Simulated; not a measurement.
**Two inputs for RbNbWO6**

This input was run with an electronic-structure code:

```yaml
crystal:
  lattice:
    - [-3.706102, 3.740252, 5.280111]
    - [3.706102, -3.740252, 5.280111]
    - [3.706102, 3.740252, -5.280111]
  atoms:
    - { symbol: Rb, position: [0.623939, 0.873939, 0.75] }
    - { symbol: Rb, position: [0.376061, 0.126061, 0.25] }
    - { symbol: Nb, position: [0.5, 0.5, 0.0] }
    - { symbol: Nb, position: [0.0, 0.5, 0.5] }
    - { symbol: W, position: [0.0, 0.5, 0.0] }
    - { symbol: W, position: [0.0, 0.0, 0.5] }
    - { symbol: O, position: [0.058965, 0.808965, 0.25] }
    - { symbol: O, position: [0.686318, 0.436318, 0.25] }
    - { symbol: O, position: [0.059725, 0.817578, 0.622869] }
    - { symbol: O, position: [0.694709, 0.436856, 0.877131] }
    - { symbol: O, position: [0.694709, 0.817578, 0.257853] }
    - { symbol: O, position: [0.059725, 0.436856, 0.242147] }
    - { symbol: O, position: [0.941035, 0.191035, 0.75] }
    - { symbol: O, position: [0.313682, 0.563682, 0.75] }
    - { symbol: O, position: [0.940275, 0.182422, 0.377131] }
    - { symbol: O, position: [0.305291, 0.563144, 0.122869] }
    - { symbol: O, position: [0.305291, 0.182422, 0.742147] }
    - { symbol: O, position: [0.940275, 0.563144, 0.757853] }
kpoints:
  mp_grid: { grid: [5, 5, 5] }
scf:
  occupations: { method: fermi_dirac, width: 0.02 }
  convergence: { dr2_threshold: 1.0e-08 }
hamiltonian:
  xc: pbe
  pseudopotentials: { kind: paw }
output:
  forces: true
  stress: true
  populations: true
  efg:
    quadrupole_moments_barn: { Rb: 0.1335, Nb: -0.32, O: -0.02558 }
    contact_densities: true
basis:
  ecutwfc: "300 eV"
```

```sh
dft run input.yaml --threads 1 --pin off --max-ram 2560MiB --backend cpu --events-out ev --progress --plain --runs-dir out
```

It converged. Of its output the block on the nuclei alone is shown, without the SCF iterations, energies, forces and stress (one atom of each set):

```
--- PAW observables at the nuclei: V_zz in 10²¹ V/m², potentials from the cell's mean, atoms counted from 1 ---
  atom   1  Rb V_zz =    -0.170596   η = 0.6396   by run symmetry: allowed   C_q = -0.5507 MHz
            electrostatic potential = -5306.791302 V   contact ρ = 361967.293831 e/Å³
  atom   3  Nb V_zz =    -5.527457   η = 0.4454   by run symmetry: allowed   C_q = +42.7691 MHz
            electrostatic potential = -6131.101304 V   contact ρ = 540932.008633 e/Å³
  atom   5  W  V_zz =   +12.805239   η = 0.4648   by run symmetry: allowed
            electrostatic potential = -14798.310955 V   contact ρ = 8822121.946034 e/Å³
  atom   7  O  V_zz =    +3.287444   η = 0.0206   by run symmetry: allowed   C_q = -2.0334 MHz
            electrostatic potential = -621.224776 V   contact ρ = 2157.667403 e/Å³
  atom   8  O  V_zz =    -0.309533   η = 0.2913   by run symmetry: allowed   C_q = +0.1915 MHz
            electrostatic potential = -621.928544 V   contact ρ = 2158.269881 e/Å³
  atom   9  O  V_zz =    -1.724056   η = 0.8494   by run symmetry: allowed   C_q = +1.0664 MHz
            electrostatic potential = -621.554919 V   contact ρ = 2158.013202 e/Å³
```

Task: Can these gradients be trusted, and how do they compare with a run on standard settings?

Result: Not as converged values. Against the standard input the change is `basis.ecutwfc`: not typed → 300 eV; `scf.convergence.dr2_threshold`: not typed → 1e-08; `kpoints.mp_grid.grid`: [4, 4, 4] → [5, 5, 5]. A site carries the number of its first atom; V_zz in 10²¹ V/m².

| site | V_zz standard | η standard | V_zz here | η here |
| --- | --- | --- | --- | --- |
| Rb | -0.18 | 0.68 | -0.17 | 0.64 |
| Nb | -5.54 | 0.45 | -5.53 | 0.45 |
| W | 12.80 | 0.47 | 12.81 | 0.46 |
| O7 | 3.52 | 0.01 | 3.29 | 0.02 |
| O8 | -0.34 | 0.15 | -0.31 | 0.29 |
| O9 | -1.83 | 0.90 | -1.72 | 0.85 |

The largest change of V_zz is on O7, from 3.52 to 3.29. In per cent, |V_zz| changes by 0 on Nb, 0 on W, -7 to -6 on O (all sites that start above 0.5). On O8 V_xx and V_yy change places (or their axes turn by over 50°), so the two values of η hide a larger change. SCF iterations: 9 and 12. New warnings: cutoff below recommended, stress scf threshold loose. In the changed run the cutoff of 300 eV lies below the one recommended for these PAW files, so its values aren't converged ones.

On the reference run: At this cell the principal stresses reach 5 GPa in size with PBE, which can matter for small gradients. The largest force is 0.4 eV/Å, so the atoms aren't at the calculated equilibrium and relaxing them would move these values. Without spin–orbit coupling the gradients at and beside W can be off by some per cent, at some sites by more.

Time and hardware: of two timed runs behind this (inputs of 18 atoms), the shorter took 43 s of wall time and the longer 44 s, on one thread of Arm Neoverse V2. The hosts were shared, so the times are rough. The program was a development build.
